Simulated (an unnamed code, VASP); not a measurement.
## Cross-check of GaSi63H (Ga-H pair in Si) between VASP and the unnamed code

One calculation is typed for both programs; each brings its own data sets. How far apart do they land? The cell is taken from a series of runs on this material, whose earlier steps may have relaxed, scaled, displaced or heated it; both programs get it as it stands.

Main program and level: unnamed code; plane waves, with VASP 6.6.1 beside it; HSE06.

**1. The structure**

The cell holds 65 atoms: 63 Si, 1 Ga and 1 H. Cell: a = 10.940 Å, b = 10.940 Å, c = 10.940 Å, α = 90.0°, β = 90.0°, γ = 90.0°. It derives from Si (Si (Fd-3m)). Nearest the centre at fractional (0.346, 0.346, 0.346): H65 at 0.45 Å, Ga64 at 1.06 Å, Si4 at 2.16 Å, Si41 at 2.73 Å, Si26 at 2.73 Å, Si48 at 2.73 Å, Si7 at 3.48 Å, Si5 at 3.51 Å.

**2. VASP: single point, HSE06**

With cell and atoms fixed, the geometry can't cause a difference; cores, projectors, grids and the points listed under the comparison can.

Lines of VASP's logs that name or quote its potential files are left out.

The run reads the wave functions of an earlier VASP run, which isn't shown here.

Contents of INCAR:

```
SYSTEM = GaSi63H
PREC = Accurate
ENCUT = 400
EDIFF = 1E-06
NELM = 100
ISMEAR = -1
SIGMA = 0.01
LREAL = Auto
ALGO = Normal
LHFCALC = .TRUE.
AEXX = 0.25
GGA = PE
HFSCREEN = 0.208
LASPH = .TRUE.
NBANDS = 178
PRECFOCK = Fast
LORBIT = 11
LWAVE = .FALSE.
LCHARG = .FALSE.
ISIF = 2
```

Contents of POSCAR:

```
GaSi63H
1.0
   10.9395664856      0.0000000000      0.0000000000
    0.0000000000     10.9395664856      0.0000000000
    0.0000000000      0.0000000000     10.9395664856
Si Ga H
63 1 1
Direct
    0.9972950355      0.9972334244      0.2489342264
    0.9970588929      0.2491283271      0.9967160435
    0.2497700019      0.9990464462      0.9987503723
    0.2305854516      0.2324154701      0.2319279204
    0.1195583843      0.1196266953      0.3758066869
    0.1192738917      0.3759722219      0.1190161689
    0.3770206454      0.1219019646      0.1215831715
    0.0001183670      0.9999256523      0.7493854889
    0.9998114651      0.2508183093      0.4998873048
    0.2505985468      0.9995718674      0.4998098238
    0.2502559922      0.2502269454      0.7494896367
    0.1250906128      0.1249346087      0.8740226005
    0.1246179902      0.3758336756      0.6257349093
    0.3754692478      0.1239265026      0.6260370456
    0.3752014199      0.3752517865      0.8742486776
    0.9998089444      0.5001082720      0.2504442337
    0.0001379541      0.7497271415      0.9996721807
    0.2505552280      0.5000560813      0.9992815177
    0.2502673447      0.7497629413      0.2499601036
    0.1246370546      0.6259361693      0.3754932343
    0.1251326351      0.8743658231      0.1247002112
    0.3754669335      0.6261994297      0.1237487987
    0.3752106899      0.8745488262      0.3749610326
    0.9996850853      0.4999035309      0.7499754386
    0.9996949918      0.7501901136      0.4995694611
    0.2463927496      0.5074576555      0.5072022512
    0.2501363896      0.7527441418      0.7524077733
    0.1251277426      0.6251375543      0.8746670556
    0.1250921744      0.8749384323      0.6247786772
    0.3744920530      0.6291634717      0.6288635904
    0.3756235125      0.8759036285      0.8756677950
    0.5005342481      0.9996845561      0.2509044327
    0.5005528926      0.2512348296      0.9994064264
    0.7494188063      0.9998549154      0.9995739373
    0.7498885315      0.2501727299      0.2498927535
    0.6268951919      0.1237994789      0.3755761455
    0.6268761129      0.3759120924      0.1235812314
    0.8740245961      0.1247531354      0.1244953554
    0.8746595847      0.3751391697      0.3748343563
    0.4998703855      0.9995252688      0.7503791903
    0.5069333473      0.2445636534      0.5064511833
    0.7511376415      0.9994615051      0.4999667570
    0.7516049913      0.2504105694      0.7514944190
    0.6250120270      0.1252087124      0.8746898948
    0.6279262879      0.3742083984      0.6276487045
    0.8752320338      0.1254275194      0.6251161337
    0.8748944279      0.3758330124      0.8742895683
    0.5070215666      0.5067715459      0.2444999400
    0.4998256062      0.7505503170      0.9992748146
    0.7511014021      0.5002740063      0.9991818476
    0.7517141369      0.7519392551      0.2500730512
    0.6280635150      0.6280970326      0.3739264825
    0.6249678059      0.8749734294      0.1248691913
    0.8752392496      0.6254248803      0.1251283000
    0.8750524505      0.8746856847      0.3755296130
    0.5004020986      0.5004231317      0.7498108498
    0.5004312317      0.7501405203      0.5001488431
    0.7499375858      0.5001963612      0.4998840883
    0.7501401952      0.7500840522      0.7497963434
    0.6252503878      0.6251648170      0.8749437270
    0.6252743696      0.8752585990      0.6249032171
    0.8750815019      0.6250166826      0.6247458213
    0.8751290121      0.8750803917      0.8747873563
    0.4024144639      0.4012696175      0.4011292176
    0.3096859035      0.3325536194      0.3298023623
```

Contents of KPOINTS:

```
Automatic mesh
0
Gamma
1 1 1
0 0 0
```

PAW data sets: Si, Ga_d and H (PBE family, release 64).

On the command line:

```sh
$ export OMP_NUM_THREADS=3
$ mpirun -np 1 vasp_gam
```

Numbers of over 12 decimals in the logs are rounded to 6 here.

The program printed:

```text
[banner, memory and clock lines left out]
running    1 mpi-ranks, on    1 nodes
[...]
Offloading initialized ...    1 GPUs detected
[...]
LDA part: xc-table for (Slater+PW92), standard interpolation
 found WAVECAR, reading the header
 POSCAR, INCAR and KPOINTS ok, starting setup
[...]
reading WAVECAR
 the WAVECAR file was read successfully
 initial charge from wavefunction
 entering main loop
       N       E                     dE             d eps       ncg     rms          rms(c)
DAV:   1    -0.395242548640E+03   -0.39524E+03   -0.12927E+01   420   0.883E+00    0.197E+01
DAV:   2    -0.395337452289E+03   -0.94904E-01   -0.48628E-01   488   0.200E+00    0.125E+01
DAV:   3    -0.395324954581E+03    0.12498E-01   -0.29511E-02   496   0.402E-01    0.740E+00
DAV:   4    -0.395319064477E+03    0.58901E-02   -0.36776E-03   432   0.140E-01    0.429E+00
[...]
DAV:   9    -0.395315783823E+03    0.22126E-04   -0.10199E-05   400   0.616E-03    0.254E-01
DAV:  10    -0.395315779109E+03    0.47143E-05   -0.33362E-06   310   0.358E-03    0.145E-01
DAV:  11    -0.395315779165E+03   -0.55987E-07   -0.13988E-06   216   0.248E-03
   1 F= -.39531578E+03 E0= -.39531578E+03  d E =-.742252E-11
```

Hardware: 1 × NVIDIA H100 80GB HBM3 (shared with other runs) with 1 MPI rank × 3 threads of AMD EPYC 7R13 (Zen 3), shared host.

From OUTCAR (step 2):

```text
  Total       -1.7577759     -3.1035574     -2.9551090      1.2592186      0.6122318      1.3330703
  in kB       -2.1511652     -3.7981318     -3.6164606      1.5410310      0.7492490      1.6314106
  external PRESSURE =      -3.1885859 kB  Pullay stress =       0.0000000 kB

 POSITION                                       TOTAL-FORCE (eV/Angst)
 -----------------------------------------------------------------------------------
     10.90998     10.90930      2.72323         0.011681      0.011082     -0.082556
     10.90739      2.72536     10.90364         0.012061     -0.083730      0.011562
      2.73238     10.92914     10.92590        -0.065194      0.007161      0.007072
      2.52250      2.54252      2.53719         0.892569      1.080212      1.056098
      1.30792      1.30866      4.11116         0.076522      0.076071      0.092725
      1.30480      4.11297      1.30199         0.081866      0.095068      0.080775
      4.12444      1.33355      1.33007         0.075159      0.044348      0.042855
      0.00129     10.93875      8.19795        -0.001606     -0.003241     -0.008728
     10.93750      2.74384      5.46855        -0.005558      0.011641      0.003510
      2.74144     10.93488      5.46770         0.010188     -0.005365      0.007957
      2.73769      2.73737      8.19909        -0.002434     -0.001930     -0.001516
      1.36844      1.36673      9.56143         0.010637      0.008114     -0.006079
      1.36327      4.11146      6.84527         0.023688      0.000126     -0.013532
      4.10747      1.35570      6.84857         0.008079      0.018098     -0.013869
[...]
-----------------------------------------------------------------------------------
    total drift:                               -0.040622     -0.002004      0.059001

  FREE ENERGIE OF THE ION-ELECTRON SYSTEM (eV)
  ---------------------------------------------------
  free  energy   TOTEN  =      -395.3157791647 eV

  energy  without entropy=     -395.3157791647  energy(sigma->0) =     -395.31577916

[... 2 further parts left out ...]
```

The run ends at a pressure of -0.32 GPa, with forces up to 4.4 eV/Å.

[end of part 1 of 2]

[Lines on the potential files, build, host, timing and source positions are cut from VASP's logs without a mark.]

[Logs are printed without paths, hosts, clocks, repeated set-up lines and the standing remarks that a program may print on its own settings, such as how far it seeks lower states.]

[Hosts, paths, dates, database ids (printed as entryN), source tags and the programs' standing remarks are cut or masked in the printed files.]

[VASP runs that did not converge can be left out without a line of their own.]
